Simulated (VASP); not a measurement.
# TaN (P6_3mc) in VASP: single point with PBE

Aim: the single point of TaN with PBE.

All numbers are computed with VASP 6.6.1; they aren't measurements. Logs are shortened: lines on timing, memory, paths and dates and some standing lists are left out, and cuts for length are marked.

## 1. Starting point

The structure is hexagonal, space group P6_3mc (No. 186). Conventional cell: a = 3.050 Å, b = 3.050 Å, c = 4.940 Å, α = 90.00°, β = 90.00°, γ = 120.00°. Ta (site symmetry 3m) has 4 N at 1.85 to 1.90 Å as nearest neighbours. Around N (site symmetry 3m) lie 4 Ta at 1.85 to 1.90 Å.

## 2. Single point, PBE

Contents of INCAR:

```
SYSTEM = TaN
  PREC = Accurate
  ENCUT = 520
  EDIFF = 1E-7
  ISMEAR = 0
  SIGMA = 0.15
  LREAL = .FALSE.
  LASPH = .TRUE.
  NELM = 100
  ALGO = Fast
  ISIF = 2
  LWAVE = .FALSE.
  LCHARG = .TRUE.
  GGA = PE
  LELF = .TRUE.
  LVHAR = .TRUE.
  NBANDS = 24
```

Contents of KPOINTS:

```
Automatic mesh
0
G
  18 18 10
  0 0 0
```

Contents of POSCAR:

```
TaN
1.0
    3.0500010905      0.0000000000      0.0000000000
   -1.5250005453      2.6413784260      0.0000000000
    0.0000000000      0.0000000000      4.9400000000
Ta N
2 2
Direct
    0.3333333333      0.6666666667      0.0000000000
    0.6666666667      0.3333333333      0.5000000000
    0.3333333333      0.6666666667      0.3850000000
    0.6666666667      0.3333333333      0.8850000000
```

Potentials or basis: VASP PAW PBE potentials, release 64 (Ta_pv, N).

Launch:

```bash
$ cat potpaw_PBE.64/Ta_pv/POTCAR potpaw_PBE.64/N/POTCAR > POTCAR
$ mpirun -np 1 vasp_std > vasp.out
```

OUTCAR:

```text
SYSTEM = TaN
   PREC = Accurate
   ENCUT = 520
   EDIFF = 1E-7
   ISMEAR = 0
   LREAL = .FALSE.
   LASPH = .TRUE.
   NELM = 100
   ISIF = 2
   GGA = PE

 ion  position               nearest neighbor table
   1  0.333  0.667  0.000-   4 1.85   4 1.85   4 1.85   3 1.90   2 3.03   2 3.03   2 3.03   2 3.03
                             2 3.03   2 3.03
   2  0.667  0.333  0.500-   3 1.85   3 1.85   3 1.85   4 1.90   1 3.03   1 3.03   1 3.03   1 3.03
                             1 3.03   1 3.03
   3  0.333  0.667  0.385-   2 1.85   2 1.85   2 1.85   1 1.90
   4  0.667  0.333  0.885-   1 1.85   1 1.85   1 1.85   2 1.90

  LATTYP: Found a hexagonal cell.
 ALAT       =     3.0500010905
 C/A-ratio  =     1.6196715520

  Lattice vectors:

 A1 = (   3.0500010905,   0.0000000000,   0.0000000000)
 A2 = (  -1.5250005453,   2.6413784260,   0.0000000000)
 A3 = (   0.0000000000,   0.0000000000,   4.9400000000)

Analysis of symmetry for initial positions (statically):
=====================================================================
 Subroutine PRICEL returns:
 Original cell was already a primitive cell.

 Routine SETGRP: Setting up the symmetry group for a
 hexagonal supercell.

 Subroutine GETGRP returns: Found 12 space group operations
 (whereof  6 operations were pure point group operations)
 out of a pool of 24 trial point group operations.

The static configuration has the point symmetry C_3v.
 The point group associated with its full space group is C_6v.

Analysis of symmetry for dynamics (positions and initial velocities):
=====================================================================
 Subroutine PRICEL returns:
 Original cell was already a primitive cell.

 Routine SETGRP: Setting up the symmetry group for a
 hexagonal supercell.

 Subroutine GETGRP returns: Found 12 space group operations
 (whereof  6 operations were pure point group operations)
 out of a pool of 24 trial point group operations.

The dynamic configuration has the point symmetry C_3v.
 The point group associated with its full space group is C_6v.

 Subroutine INISYM returns: Found 12 space group operations
 (whereof  6 operations are pure point group operations),
 and found     1 'primitive' translations

----------------------------------------------------------------------------------------

                                     Primitive cell

  volume of cell :      39.7977

  direct lattice vectors                    reciprocal lattice vectors
     3.050001090  0.000000000  0.000000000     0.327868735  0.189295103  0.000000000
[... 95 lines left out ...]
   NFREE  =      0    steps in history (QN), initial steepest desc. (CG)
   ISIF   =      2    stress and relaxation
   ISYM   =      2    0-nonsym 1-usesym 2-fastsym
   POTIM  = 0.5000    time-step for ionic-motion
   TEBEG  =    0.0;   TEEND  =   0.0 temperature during run
   PSTRESS=    0.0 pullay stress
   NELECT =      32.0000    total number of electrons
   NUPDOWN=      -1.0000    fix difference up-down
   EMIN   =  10.00;   EMAX   =-10.00  energy-range for DOS
   EFERMI =   0.00;   METHOD = LEGACY
   ISMEAR =     0;   SIGMA  =   0.15  broadening in eV -4-tet -1-fermi 0-gaus
   EFERMI_NEDOS =   21; number of points for ismear=-14 and -15
   IALGO  =     68    algorithm
   IMIX   =      4    mixing-type and parameters
     AMIX     =   0.40;   BMIX     =  1.00
     AMIX_MAG =   1.60;   BMIX_MAG =  1.00
  volume/ion in A,a.u.               =       9.95        67.14
  Fermi-wavevector in a.u.,A,eV,Ry     =   1.522319  2.876766 31.530886  2.317455
  Thomas-Fermi vector in A             =   2.630914
   LORBIT       =      0    0 simple, 1 ext, 2 COOP (PROOUT), +10 PAW based schemes
   GGA     = PE    functional components
   LHFCALC =     F    Hartree Fock is set to
   AEXX    =    0.0000 exact exchange contribution
   IVDW    =     0    specifies the selected vdW correction
   LEPSILON=     F    determine dielectric tensor
   LRPA    =     F    only Hartree local field effects (RPA)
 non-spin polarized calculation
 RMM-DIIS sequential band-by-band and
 Gauss-broadening in eV      SIGMA  =   0.15
  energy-cutoff  :      520.00
  volume of cell :       39.80
 maximum number of plane-waves:      1093
 NGX is ok and might be reduce to    24
   NGX = 11   NGY = 11   NGZ = 19

 number of electron      32.0000000 magnetization

 Free energy of the ion-electron system (eV)
  ---------------------------------------------------
  ext. energy  EPLUGINS =         0.00000000
  ---------------------------------------------------
  free energy    TOTEN  =       -37.67570962 eV

  energy without entropy =      -37.65924922  energy(sigma->0) =      -37.66747942

 E-fermi :   9.7854     XC(G=0): -13.5437

 val. band max:        9.7847312080   @ k =   0.2778   0.1111   0.4000
 cond. band min:       9.7903777980   @ k =   0.2222   0.0556   0.0000
 fundamental gap:      0.0056465899
 Fermi energy:         9.7854239688

 k-point     1 :       0.0000    0.0000    0.0000
  band No.  band energies     occupation
      1     -26.3301      2.00000
      2     -25.2221      2.00000
      3     -25.2221      2.00000
      4     -25.0310      2.00000
      5     -25.0310      2.00000
      6     -24.9748      2.00000
[... 637 lines left out ...]
     23      16.2905      0.00000
     24      17.1153      0.00000

 [... further k-points ...]

------------------------ aborting loop because EDIFF is reached ----------------------------------------

  FORCE on cell =-STRESS in cart. coord.  units (eV):
  Direction    XX          YY          ZZ          XY          YZ          ZX
  --------------------------------------------------------------------------------------
  -------------------------------------------------------------------------------------
  Total       37.0140481     37.0140481     30.5176422     -0.0000000      0.0000000      0.0000000
  in kB     1490.1143526   1490.1143527   1228.5815508     -0.0000000      0.0000000      0.0000000
  external PRESSURE =    1402.9367520 kB  Pullay stress =       0.0000000 kB

 VOLUME and BASIS-vectors are now :
 -----------------------------------------------------------------------------
  energy-cutoff  :      520.00
  volume of cell :       39.80
      direct lattice vectors                 reciprocal lattice vectors
     3.050001090  0.000000000  0.000000000     0.327868735  0.189295103  0.000000000
    -1.525000545  2.641378426  0.000000000     0.000000000  0.378590205  0.000000000
     0.000000000  0.000000000  4.940000000     0.000000000  0.000000000  0.202429150

 POSITION                                       TOTAL-FORCE (eV/Angst)
 -----------------------------------------------------------------------------------
     -0.00000      1.76092      0.00000         0.000000     -0.000000      2.370129
      1.52500      0.88046      2.47000        -0.000000      0.000000      2.370129
     -0.00000      1.76092      1.90190         0.000000     -0.000000     -2.370129
      1.52500      0.88046      4.37190        -0.000000      0.000000     -2.370129
 -----------------------------------------------------------------------------------
    total drift:                               -0.000000      0.000000      0.000566

  FREE ENERGIE OF THE ION-ELECTRON SYSTEM (eV)
  ---------------------------------------------------
  free  energy   TOTEN  =       -37.6757096160 eV

  energy  without entropy=      -37.6592492171  energy(sigma->0) =      -37.66747942
```

stdout:

```text
POSCAR found type information on POSCAR TaN
 POSCAR found :  2 types and       4 ions
 scaLAPACK will be used
 LDA part: xc-table for (Slater+PW92), standard interpolation
 POSCAR, INCAR and KPOINTS ok, starting setup
 FFT: planning ... GRIDC
 FFT: planning ... GRID_SOFT
 FFT: planning ... GRID
 WAVECAR not read
 entering main loop
```

Wall time 83 s (1 thread of Intel Xeon 6975P-C (Granite Rapids), shared host); peak memory 0.29 GiB.

Results:

```
Free energy            : -37.6757 eV
Pressure               : 140.3 GPa
Largest force          : 2.370 eV/Å
Band gap on the k mesh : none (metal or under the smearing width)
```

Forces in eV/Å, atoms in the order of the input:
```
Ta   0.000  0.000  2.370
Ta   0.000  0.000  2.370
N    0.000  0.000 -2.370
N    0.000  0.000 -2.370
```

Stress tensor (GPa, compression positive):
```
149.01   0.00   0.00
  0.00 149.01   0.00
  0.00   0.00 122.86
```

Levels at points of the mesh, in eV from the Fermi level:
```
           k point  band 13  band 14  band 15  band 16  band 17  band 18  band 19  band 20
(0.00, 0.00, 0.00)    -7.88    -7.56    -0.82    -0.82    -0.35     2.15     2.68     2.68
(0.50, 0.00, 0.00)    -6.18    -5.22    -2.44    -1.04     0.44     1.44     2.03     3.78
(0.00, 0.00, 0.50)    -8.47    -8.47     1.21     1.21     1.21     1.21     1.87     1.87
(0.50, 0.00, 0.50)    -6.51    -6.51    -0.47    -0.47     2.16     2.16     2.28     2.28
```

Caveat: the pressure on the cell as given is tens of GPa; forces of over 1 eV/Å show positions far from the minimum, so gaps and moduli don't describe the material at rest.
